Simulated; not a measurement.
**Property card for CuSe₂**

Method: DFT PBEsol, scalar-relativistic, plane waves, PAW.

Settings: cutoff 420 eV, Γ-centred mesh 8×6×10 on the computed 6-atom cell, Gaussian smearing of 0.10 eV; no spin polarisation.

The structure is relaxed at this level of theory with its symmetry kept. Whether it is the stable form of this composition wasn't checked.

```
Cu Se
1.0
     4.97659    0.00000    0.00000
     0.00000    6.09665    0.00000
     0.00000    0.00000    3.71879
Cu Se
2 4
Direct
  0.00000 0.00000 0.00000
  0.50000 0.50000 0.50000
  0.18915 0.38293 0.00000
  0.81085 0.61707 0.00000
  0.68915 0.11707 0.50000
  0.31085 0.88293 0.50000
```

| Property | Result |
| --- | --- |
| Space group | Pnnm (No. 58) |
| Volume per atom | 18.81 Å³ |
| Formation energy from the elements' standard states (uncorrected) | -0.110 eV/atom |
| Kohn–Sham band gap | none (metal) |
| Density of states at the Fermi level | 2.98 states/eV per cell |
| Löwdin character within 0.5 eV of the Fermi level | Se 4p 70 %, Cu 3d 25 % |
| Bader charges (e) | Cu (2 in the cell) 0.41, Se (4 in the cell) -0.20 |

A ferromagnetic start lost its moments in a first run, so spin was left out; other magnetic orders weren't tried.

Timing: 3 timed runs behind this took 1.9 s to 4.5 min of wall time each, on 1 to 4 threads of Arm Neoverse V1 (where recorded). For example: PBEsol single point, 4.5 min on one thread. Some hosts were shared with other jobs. The program was a development build.
